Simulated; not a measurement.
SnS, 2 atoms in the cell. Symmetry: Fm-3m, No. 225, cubic system. Conventional cell: a = 5.800 Å, b = 5.800 Å, c = 5.800 Å, α = 90.00°, β = 90.00°, γ = 90.00°. Around Sn (site symmetry m-3m) lie 6 S at 2.90 Å. S (site symmetry m-3m) is surrounded by 6 Sn at 2.90 Å. Measurements of this composition are mostly on another form, of space group No. 62.

```yaml
Program: an electronic-structure code
Task: ladder of functionals
Functional: rPW86-PBE
Dispersion: D3(BJ)-ATM
Potentials_or_basis: NC with PseudoDojo standard (PBE files)
Cutoff: 980 eV
Density_cutoff: 3918 eV
k_mesh: 8 × 8 × 8
Occupations: tetrahedron
Spin: no spin polarisation
```

Potentials or basis: NC with PseudoDojo standard (PBE files).

Command:

```sh
$ dft run input.yaml --threads 1 --pin off --max-ram 2560MiB --backend cpu --events-out ev --progress --plain --runs-dir out
```

Hardware: 1 thread of Arm Neoverse V2, on a shared host.

How long does it take, and how much memory?

It took 4.1 s on 1 thread of Arm Neoverse V2, with other jobs on the host, peak memory 0.38 GiB. Counts: scf iterations 7, plane waves 3479, k points 29, bands 14.
